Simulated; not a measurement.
**MnSe (Fm-3m): equation of state**

The task here is to estimate one member of a computed series from the others.

The COD entry's cell or inner coordinates are ideal or old and differ from later refinements, so a difference from it is no clean test against experiment.

Method: DFT r²SCAN, scalar-relativistic, plane waves, PAW.

### Starting point

It takes space group R-3m (No. 166, trigonal). Conventional cell: a = 3.838 Å, b = 3.838 Å, c = 9.379 Å, α = 90.00°, β = 90.00°, γ = 120.00°. Mn (site symmetry -3m) is surrounded by 6 Se at 2.71 Å. Se (site symmetry -3m) has 6 Mn at 2.71 Å as nearest neighbours.

Coordinates:

```
CELL_PARAMETERS angstrom
-2.70532 -2.70532 5.41902
-5.41902 -2.70532 2.70532
-2.70532 -5.41902 2.70532
ATOMIC_POSITIONS crystal
Mn 0.00000 0.00000 0.00000
Se 0.25000 0.25000 0.25000
Mn 0.50000 0.50000 0.50000
Se 0.75000 0.75000 0.75000
```

This cell comes from an earlier session at r²SCAN: 19.938 Å³/atom at -0.04 GPa, on a 8×8×8 mesh. The large moments point both ways and cancel.

Volume factors to run: 0.980, 1.020, 0.960, 1.040.

Set-up of the first run:

The input, input.yaml:

```yaml
crystal:
  lattice:
    - [-2.6871656025, -2.6871656025, 5.382650557]
    - [-5.382650557, -2.6871656025, 2.6871656025]
    - [-2.6871656025, -5.382650557, 2.6871656025]
  atoms:
    - { symbol: Mn, position: [0.0, 0.0, 0.0], spin: 4.81 }
    - { symbol: Se, position: [1.25, -0.75, -0.75] }
    - { symbol: Mn, position: [0.5, 0.5, 0.5], spin: -4.81 }
    - { symbol: Se, position: [1.75, -0.25, -0.25] }
basis:
  ecutwfc: 500
  ecutrho_ratio: 4
kpoints:
  mp_grid: { grid: [8, 8, 8] }
hamiltonian:
  xc: r2scan
scf:
  occupations: { method: gaussian, width: 0.05 }
output:
  forces: true
  stress: true
  eigenvalues: true
  populations: true
magnetization:
  spin_polarized: true
relax:
  f_tol: 0.01
  max_steps: 40
  cell: { stress_tol: 0.1, fix: [volume] }
```

Started as:

```console
$ dft run input.yaml --threads 4 --pin off --max-ram 10240MiB --backend cpu --events-out ev --progress --plain --runs-dir out
```

Among the steps run: At 0.980 of the relaxed volume; Scaling the volume by 1.020; Volume × 0.960; Volume × 1.040.

One of the session's tables, all rows but one given; the rest of the session is left out.

It belongs to the step «The fit». 

| volume (Å³/atom) | energy (meV/atom) | pressure (GPa) | gap (eV) | moment of atom 1 (μB) |
| --- | --- | --- | --- | --- |
| 19.140 | 7.50 | 3.16 | 1.37 | 4.32 |
| 19.539 | 1.76 | 1.48 | 1.45 | 4.35 |
| 19.938 | 0.00 | -0.04 | 1.51 | 4.37 |
| 20.337 | ? | ? | ? | ? |
| 20.735 | 6.93 | -2.66 | 1.63 | 4.42 |

Q: Estimate the row for volume (Å³/atom) = 20.337 from the others.

Worked estimate for «energy (meV/atom)». A straight line through the neighbours (19.938, 0.00) and (20.735, 6.93) gives 0.00 + (6.93 − 0.00) × (20.337 − 19.938) / (20.735 − 19.938) = 3.47; a parabola fitted to 3 rows on both sides gives 1.73.

The run gave: energy (meV/atom): 1.84; pressure (GPa): -1.42; gap (eV): 1.57; moment of atom 1 (μB): 4.39. In «energy (meV/atom)» the line misses by +1.63 and the parabola by -0.11.

Limits of these values: Warnings in the runs' records: stability check not made.

Run times: 5 of the runs behind this (inputs of 4 atoms) took 27 to 57 s of wall time each (median 31 s), on 4 threads of Arm Neoverse V1. The hosts were shared with other jobs. The program was a development build.
